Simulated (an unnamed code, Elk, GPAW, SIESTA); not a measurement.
## Sb: 4 runs at one level of theory

```xyz
4
Lattice="4.5277 0.0000 0.0000 0.0000 4.4211 0.0000 -1.3205 0.0000 6.3643" Properties=species:S:1:pos:R:3 pbc="T T T"
Sb    0.6296    1.0916    4.3855
Sb    3.2453    3.3105    4.8404
Sb    0.0370    1.1169    1.4953
Sb    2.5279    3.3210    1.9708
```

This isn't the form of Sb at room conditions, which is rhombohedral.

Atoms were shifted at random by some hundredths of an Å from the given cell, which wasn't relaxed again for these runs.

Alike in all runs: task single point; functional PBEsol; k mesh 6 × 6 × 4; occupations fermi-dirac, width 0.05 eV; no spin polarisation; no spin-orbit coupling. Pressure is positive in compression and, in plane waves, holds the error of the finite cutoff.

```csv
program and potentials,plane-wave cutoff (eV),notes,band gap (eV),pressure (GPa),largest force (eV/Å)
"Elk, all-electron APW+lo, large basis",-,-,no gap,-,0.324
"unnamed code, all-electron LAPW, scalar-relativistic",-,-,no gap,-2.97,0.332
"GPAW, PAW data sets generated for this functional",600,-,no gap,-3.22,0.347
"SIESTA, files PseudoDojo sr-pbesol-0.4.1-standard, DZP (energy shift 0.003 Ry; two zetas on semicore shells)",-,atomic basis,no gap,-1.95,0.211
```

Force on atom 4 (Sb), eV/Å:

```
                                                                                      program and potentials      x       y       z
                                                                       Elk, all-electron APW+lo, large basis  0.323  -0.020   0.010
                                                             unnamed, all-electron LAPW, scalar-relativistic  0.331  -0.020   0.017
                                                           GPAW, PAW data sets generated for this functional  0.345  -0.021   0.033
SIESTA, files PseudoDojo sr-pbesol-0.4.1-standard, DZP (energy shift 0.003 Ry; two zetas on semicore shells)  0.130  -0.017  -0.165
```

None finds a gap. The pressure spans -3.22 (GPAW, PAW data sets generated for this functional) to -1.95 GPa (SIESTA, files PseudoDojo sr-pbesol-0.4.1-standard, DZP (energy shift 0.003 Ry; two zetas on semicore shells)), with all-electron results at -2.97. Rows in atomic bases carry the error of their basis and grid, which can be large.

The functional is the same throughout but for its coding, so the spread measures potentials, basis and numerics; runs on potential files found faulty are left out.

Wall-clock times with 4 atoms in the input: PBEsol single point in the unnamed code, 72 s on 2 threads, on Arm Neoverse V1 or Arm Neoverse V2. Time covers all that its run computed. The hosts were shared, so the times are rough. The unnamed code was a development build.
